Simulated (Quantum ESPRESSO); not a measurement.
# LiH (Fm-3m) in Quantum ESPRESSO: a series of runs

Aim: see how the results for LiH move with the level of theory and the settings. Levels: PBE, HSE06. Tasks: single point.

Everything below comes from runs of Quantum ESPRESSO 7.5. Logs are shortened: lines on timing, memory, paths and dates and some standing lists are left out, and cuts for length are marked.

## Step 1: The structure

It takes space group Fm-3m (No. 225, cubic). The conventional cell has a = 4.074 Å, b = 4.074 Å, c = 4.074 Å, α = 90.00°, β = 90.00°, γ = 90.00°. Around Li (site symmetry m-3m) lie 6 H at 2.04 Å. Around H (site symmetry m-3m) lie 6 Li at 2.04 Å.

## Step 2: Single point, PBE

File pw.in:

```
&CONTROL
  calculation = 'scf'
  prefix = 'pwscf'
  outdir = './tmp'
  pseudo_dir = './pseudo'
  tprnfor = .true.
  tstress = .true.
  disk_io = 'nowf'
/
&SYSTEM
  ibrav = 0
  nat = 2
  ntyp = 2
  ecutwfc = 70
  nbnd = 7
  occupations = 'smearing'
  smearing = 'fd'
  degauss = 0.00367493
/
&ELECTRONS
  conv_thr = 4d-10
  electron_maxstep = 120
  mixing_beta = 0.5
/
ATOMIC_SPECIES
Li     6.9400 Li_ONCV_PBE-1.2.upf
H      1.0080 H_ONCV_PBE-1.2.upf
CELL_PARAMETERS angstrom
   0.0000000000    2.0367500000    2.0367500000
   2.0367500000    0.0000000000    2.0367500000
   2.0367500000    2.0367500000    0.0000000000
ATOMIC_POSITIONS crystal
Li     0.0000000000    0.0000000000    0.0000000000
H      0.5000000000    0.5000000000    0.5000000000
K_POINTS automatic
8 8 8 0 0 0
```

Potentials or basis: SG15 PBE 1.2.

The run is started by

```console
$ OMP_NUM_THREADS=1 mpirun -n 4 pw.x -nk 4 -in pw.in > pw.out
```

pw.out:

```text
This program is part of the open-source Quantum ESPRESSO suite
     for quantum simulation of materials; please cite
[... 6 lines left out ...]
     using ibrav=0 with symmetry is DISCOURAGED, use correct ibrav instead

     K-points division:     npool     =       4
     Subspace diagonalization in iterative solution of the eigenvalue problem:
     a serial algorithm will be used

     G-vector sticks info
     --------------------
     sticks:   dense  smooth     PW     G-vecs:    dense   smooth      PW
     Sum         583     583    187                 9185     9185    1639

     Using Slab Decomposition

     bravais-lattice index     =            0
     lattice parameter (alat)  =       5.4432  a.u.
     unit-cell volume          =     114.0354 (a.u.)^3
     number of atoms/cell      =            2
     number of atomic types    =            2
     number of electrons       =         4.00
     number of Kohn-Sham states=            7
     kinetic-energy cutoff     =      70.0000  Ry
     charge density cutoff     =     280.0000  Ry
     scf convergence threshold =      4.0E-10
     mixing beta               =       0.5000
     number of iterations used =            8  plain     mixing
     Exchange-correlation= PBE
                           (   1   4   3   4   0   0   0)

     celldm(1)=   5.443166  celldm(2)=   0.000000  celldm(3)=   0.000000
     celldm(4)=   0.000000  celldm(5)=   0.000000  celldm(6)=   0.000000

     crystal axes: (cart. coord. in units of alat)
               a(1) = (   0.000000   0.707107   0.707107 )
               a(2) = (   0.707107   0.000000   0.707107 )
               a(3) = (   0.707107   0.707107   0.000000 )

     reciprocal axes: (cart. coord. in units 2 pi/alat)
               b(1) = ( -0.707107  0.707107  0.707107 )
               b(2) = (  0.707107 -0.707107  0.707107 )
               b(3) = (  0.707107  0.707107 -0.707107 )

     PseudoPot. # 1 for Li read from file:
     Li_ONCV_PBE-1.2.upf
     Pseudo is Norm-conserving, Zval =  3.0
     Generated using ONCVPSP code by D. R. Hamann
     Using radial grid of  602 points,  4 beta functions with:
                l(1) =   0
                l(2) =   0
                l(3) =   1
                l(4) =   1

     PseudoPot. # 2 for H  read from file:
     H_ONCV_PBE-1.2.upf
     Pseudo is Norm-conserving, Zval =  1.0
     Generated using ONCVPSP code by D. R. Hamann
     Using radial grid of  602 points,  2 beta functions with:
                l(1) =   0
                l(2) =   0

     atomic species   valence    mass     pseudopotential
     Li                3.00     6.94000     Li( 1.00)
     H                 1.00     1.00800     H ( 1.00)

     48 Sym. Ops., with inversion, found

   Cartesian axes

     site n.     atom                  positions (alat units)
         1        Li     tau(   1) = (   0.0000000   0.0000000   0.0000000  )
         2        H      tau(   2) = (   0.7071068   0.7071068   0.7071068  )

     number of k points=    29  Fermi-Dirac smearing, width (Ry)=  0.0037
                       cart. coord. in units 2pi/alat
        k(    1) = (   0.0000000   0.0000000   0.0000000), wk =   0.0039062
        k(    2) = (   0.0883883   0.0883883  -0.0883883), wk =   0.0312500
        k(    3) = (   0.1767767   0.1767767  -0.1767767), wk =   0.0312500
        k(    4) = (   0.2651650   0.2651650  -0.2651650), wk =   0.0312500
        k(    5) = (  -0.3535534  -0.3535534   0.3535534), wk =   0.0156250
        k(    6) = (   0.1767767   0.0000000   0.0000000), wk =   0.0234375
        k(    7) = (   0.2651650   0.0883883  -0.0883883), wk =   0.0937500
        k(    8) = (   0.3535534   0.1767767  -0.1767767), wk =   0.0937500
        k(    9) = (  -0.2651650  -0.4419417   0.4419417), wk =   0.0937500
        k(   10) = (  -0.1767767  -0.3535534   0.3535534), wk =   0.0937500
        k(   11) = (  -0.0883883  -0.2651650   0.2651650), wk =   0.0937500
        k(   12) = (   0.0000000  -0.1767767   0.1767767), wk =   0.0468750
        k(   13) = (   0.3535534   0.0000000   0.0000000), wk =   0.0234375
        k(   14) = (   0.4419417   0.0883883  -0.0883883), wk =   0.0937500
        k(   15) = (  -0.1767767  -0.5303301   0.5303301), wk =   0.0937500
        k(   16) = (  -0.0883883  -0.4419417   0.4419417), wk =   0.0937500
        k(   17) = (   0.0000000  -0.3535534   0.3535534), wk =   0.0468750
        k(   18) = (   0.5303301  -0.0000000   0.0000000), wk =   0.0234375
        k(   19) = (  -0.0883883  -0.6187184   0.6187184), wk =   0.0937500
        k(   20) = (   0.0000000  -0.5303301   0.5303301), wk =   0.0468750
        k(   21) = (  -0.7071068   0.0000000   0.0000000), wk =   0.0117188
        k(   22) = (   0.3535534   0.1767767   0.0000000), wk =   0.0937500
        k(   23) = (  -0.2651650  -0.4419417   0.6187184), wk =   0.1875000
        k(   24) = (  -0.1767767  -0.3535534   0.5303301), wk =   0.0937500
        k(   25) = (  -0.1767767  -0.5303301   0.7071068), wk =   0.0937500
        k(   26) = (  -0.0883883  -0.4419417   0.6187184), wk =   0.1875000
        k(   27) = (   0.0000000  -0.3535534   0.5303301), wk =   0.0937500
        k(   28) = (  -0.7071068   0.1767767  -0.0000000), wk =   0.0468750
        k(   29) = (  -0.7071068   0.3535534   0.0000000), wk =   0.0234375

     Dense  grid:     9185 G-vectors     FFT dimensions: (  30,  30,  30)

     Initial potential from superposition of free atoms

     starting charge       3.8851, renormalised to       4.0000
     Starting wfcs are random

     Self-consistent Calculation

     iteration #  1     ecut=    70.00 Ry     beta= 0.50
     Davidson diagonalization with overlap
     ethr =  1.00E-02,  avg # of iterations =  6.4

     total energy              =     -15.47290489 Ry
     estimated scf accuracy    <       0.06041814 Ry

     iteration #  2     ecut=    70.00 Ry     beta= 0.50
     Davidson diagonalization with overlap
     ethr =  1.51E-03,  avg # of iterations =  1.0

     total energy              =     -15.47322011 Ry
     estimated scf accuracy    <       0.00597626 Ry

     iteration #  3     ecut=    70.00 Ry     beta= 0.50
     Davidson diagonalization with overlap
     ethr =  1.49E-04,  avg # of iterations =  1.5

     total energy              =     -15.47400018 Ry
     estimated scf accuracy    <       0.00006282 Ry

     iteration #  4     ecut=    70.00 Ry     beta= 0.50
     Davidson diagonalization with overlap
     ethr =  1.57E-06,  avg # of iterations =  3.9

     total energy              =     -15.47401031 Ry
     estimated scf accuracy    <       0.00000219 Ry

     iteration #  5     ecut=    70.00 Ry     beta= 0.50
     Davidson diagonalization with overlap
     ethr =  5.48E-08,  avg # of iterations =  1.1

     total energy              =     -15.47401027 Ry
     estimated scf accuracy    <       0.00000055 Ry

     iteration #  6     ecut=    70.00 Ry     beta= 0.50
     Davidson diagonalization with overlap
     ethr =  1.38E-08,  avg # of iterations =  1.0

     total energy              =     -15.47401031 Ry
     estimated scf accuracy    <          5.5E-09 Ry

     iteration #  7     ecut=    70.00 Ry     beta= 0.50
     Davidson diagonalization with overlap
     ethr =  1.38E-10,  avg # of iterations =  2.0

     total energy              =     -15.47401031 Ry
     estimated scf accuracy    <          8.3E-10 Ry

     iteration #  8     ecut=    70.00 Ry     beta= 0.50
     Davidson diagonalization with overlap
     ethr =  2.08E-11,  avg # of iterations =  1.0

     End of self-consistent calculation

          k = 0.0000 0.0000 0.0000 (  1139 PWs)   bands (ev):

   -43.8861  -4.8387  15.8921  17.8282  17.8282  17.8282  22.4663

          k = 0.0884 0.0884-0.0884 (  1137 PWs)   bands (ev):

   -43.8804  -4.5679  13.8499  16.4769  17.3026  17.3026  21.9939

          k = 0.1768 0.1768-0.1768 (  1122 PWs)   bands (ev):

   -43.8668  -3.7908   9.8796  15.0156  16.6343  16.6343  22.0067

          k = 0.2652 0.2652-0.2652 (  1131 PWs)   bands (ev):

   -43.8532  -2.7095   6.6029  14.0206  16.4245  16.4245  19.8948

          k =-0.3536-0.3536 0.3536 (  1158 PWs)   bands (ev):

   -43.8476  -2.0729   5.2113  13.6692  16.4890  16.4890  19.0358

          k = 0.1768 0.0000 0.0000 (  1151 PWs)   bands (ev):

   -43.8786  -4.4715  14.1833  15.6870  15.6870  18.6287  19.1722

          k = 0.2652 0.0884-0.0884 (  1126 PWs)   bands (ev):

   -43.8677  -3.8410  11.1705  13.9511  14.5863  17.9488  19.9651

          k = 0.3536 0.1768-0.1768 (  1119 PWs)   bands (ev):

   -43.8541  -2.7953   7.6137  12.5353  14.2155  16.8652  21.8252

          k =-0.2652-0.4419 0.4419 (  1129 PWs)   bands (ev):

   -43.8459  -1.8537   5.4497  11.6890  14.6153  15.9898  21.7076

          k =-0.1768-0.3536 0.3536 (  1131 PWs)   bands (ev):

   -43.8477  -2.1028   5.9648  11.4691  15.6422  15.7535  20.7481

          k =-0.0884-0.2652 0.2652 (  1124 PWs)   bands (ev):

   -43.8586  -3.1906   8.7935  11.8601  15.9389  17.4050  20.7154

          k = 0.0000-0.1768 0.1768 (  1121 PWs)   bands (ev):

   -43.8722  -4.1190  12.3620  13.1962  16.6441  18.3899  22.0723

          k = 0.3536 0.0000 0.0000 (  1118 PWs)   bands (ev):

   -43.8607  -3.3384  10.5427  13.1522  13.1522  16.3679  17.5877

          k = 0.4419 0.0884-0.0884 (  1122 PWs)   bands (ev):

   -43.8499  -2.3501   8.0198  10.9317  12.4930  16.6937  18.1458

          k =-0.1768-0.5303 0.5303 (  1121 PWs)   bands (ev):

   -43.8417  -1.2196   5.7736   9.1501  12.6394  16.1831  21.3872

          k =-0.0884-0.4419 0.4419 (  1135 PWs)   bands (ev):

   -43.8409  -1.0744   5.6161   8.3404  13.5910  15.8110  24.5138

          k = 0.0000-0.3536 0.3536 (  1125 PWs)   bands (ev):

   -43.8479  -2.1317   7.8597   8.4733  15.3068  15.7738  22.9787

          k = 0.5303-0.0000 0.0000 (  1126 PWs)   bands (ev):

   -43.8431  -1.4171   6.1959  11.5486  11.5486  14.6764  17.0813

          k =-0.0884-0.6187 0.6187 (  1131 PWs)   bands (ev):

   -43.8376  -0.2687   4.5269   9.5351  11.4175  16.0072  17.5731

          k = 0.0000-0.5303 0.5303 (  1135 PWs)   bands (ev):

   -43.8367  -0.0584   4.5499   7.8278  12.1040  16.0960  21.0515

          k =-0.7071 0.0000 0.0000 (  1138 PWs)   bands (ev):

   -43.8358   0.4147   3.4390  11.0072  11.0072  14.1119  17.0384

          k = 0.3536 0.1768 0.0000 (  1117 PWs)   bands (ev):

   -43.8569  -3.0376   9.7090  10.5447  14.2717  17.5588  20.0593

          k =-0.2652-0.4419 0.6187 (  1133 PWs)   bands (ev):

   -43.8461  -1.8954   6.8397   9.3642  13.6007  16.7701  22.1637

          k =-0.1768-0.3536 0.5303 (  1128 PWs)   bands (ev):

   -43.8416  -1.1978   5.4194   9.0813  13.3486  16.3854  22.8710

          k =-0.1768-0.5303 0.7071 (  1129 PWs)   bands (ev):

   -43.8418  -1.2420   6.2910   8.9029  12.0642  17.2216  18.4325

          k =-0.0884-0.4419 0.6187 (  1125 PWs)   bands (ev):

   -43.8374  -0.3015   5.2119   7.2976  12.0829  16.9422  21.6076

          k = 0.0000-0.3536 0.5303 (  1126 PWs)   bands (ev):

   -43.8391  -0.7392   6.2068   6.8476  12.6781  16.7978  24.4272

          k =-0.7071 0.1768-0.0000 (  1134 PWs)   bands (ev):

   -43.8357   0.3103   3.9946   8.3515  11.4111  17.2492  17.8824

          k =-0.7071 0.3536 0.0000 (  1124 PWs)   bands (ev):

   -43.8356   0.2103   5.6525   5.6525  11.8217  17.5396  23.9089

     the Fermi energy is     2.2420 ev

!    total energy              =     -15.47401031 Ry
     estimated scf accuracy    <          6.2E-11 Ry
     smearing contrib. (-TS)   =      -0.00000000 Ry
     internal energy E=F+TS    =     -15.47401031 Ry

     The total energy is F=E-TS. E is the sum of the following terms:
     one-electron contribution =      -7.76368204 Ry
     hartree contribution      =       3.11057220 Ry
     xc contribution           =      -4.01544666 Ry
     ewald contribution        =      -6.80545381 Ry

     convergence has been achieved in   8 iterations

     Forces acting on atoms (cartesian axes, Ry/au):

     atom    1 type  1   force =    -0.00000000    0.00000000    0.00000000
     atom    2 type  2   force =     0.00000000    0.00000000   -0.00000000

     Total force =     0.000000     Total SCF correction =     0.000000

     Computing stress (Cartesian axis) and pressure

          total   stress  (Ry/bohr**3)                   (kbar)     P=      -17.05
  -0.00011591   0.00000000   0.00000000          -17.05        0.00        0.00
   0.00000000  -0.00011591   0.00000000            0.00      -17.05        0.00
   0.00000000   0.00000000  -0.00011591            0.00        0.00      -17.05

=------------------------------------------------------------------------------=
   JOB DONE.
=------------------------------------------------------------------------------=
```

It took 1.6 s on 4 MPI ranks of Arm Neoverse V1, shared host; peak memory 0.2 GiB.

What came out:

```yaml
Free_energy: -210.5346 eV
Pressure: -1.7 GPa
Band_gap_on_the_k_mesh: 3.02 eV, direct
```

A k mesh can miss the band edges. As with any semilocal functional, this PBE gap is likely too small.

(Continued in part 2 of 2.)
